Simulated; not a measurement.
# Structures of MoP₄: which is lowest?

Plane-wave DFT with scalar-relativistic PAW potentials, cutoff 420 eV, Γ-centred meshes chosen by cell and gap, Gaussian smearing with energies taken to zero width. Every cell was relaxed (cell and atoms) in a run of its own, within the symmetry of its start. Functional: PBE.

Relaxed structures (starts from databases or built by putting these elements on another compound's sites):
A. I4_1/amd, 10 atoms in the computed cell, a = 7.492 Å, c = 5.640 Å; sites (symmetry × multiplicity) Mo -4m2 × 4, P .m. × 16; start: built
B. C2/c, 10 atoms in the computed cell, a = 5.342 Å, b = 11.213 Å, c = 5.860 Å, β = 110.7°; sites (symmetry × multiplicity) Mo 2 × 4, P 1 × 8 + 1 × 8; start: database

Question: Rank them by energy. Could pressure change the order?

Answer:
| structure | group | E − E(lowest) (meV/atom) | V (Å³/atom) | gap on mesh (eV) |
| --- | --- | --- | --- | --- |
| B | C2/c | 0.0 | 16.42 | 0.00 |
| A | I4_1/amd | 385 | 15.83 | 0.00 |

B is lowest, 385 meV/atom under A. A is denser by 0.59 Å³/atom, so pressure favours it: ΔE/ΔV, with ΔE in eV and 1 eV/Å³ = 160.2 GPa, gives about 104 GPa for equal enthalpy if both cells were rigid; at such pressures compression changes ΔV much, so this is a scale only. Other structures may lie lower than all of these, and vibrations aren't counted.

Run times: of two timed runs behind this (PBE cell relaxation; inputs of 10 atoms), the shorter took 1.8 min of wall time and the longer 2.4 min, on one thread of Intel Xeon 6975P-C (Granite Rapids), where recorded. Some hosts were shared, so the times are rough. The program was a development build.
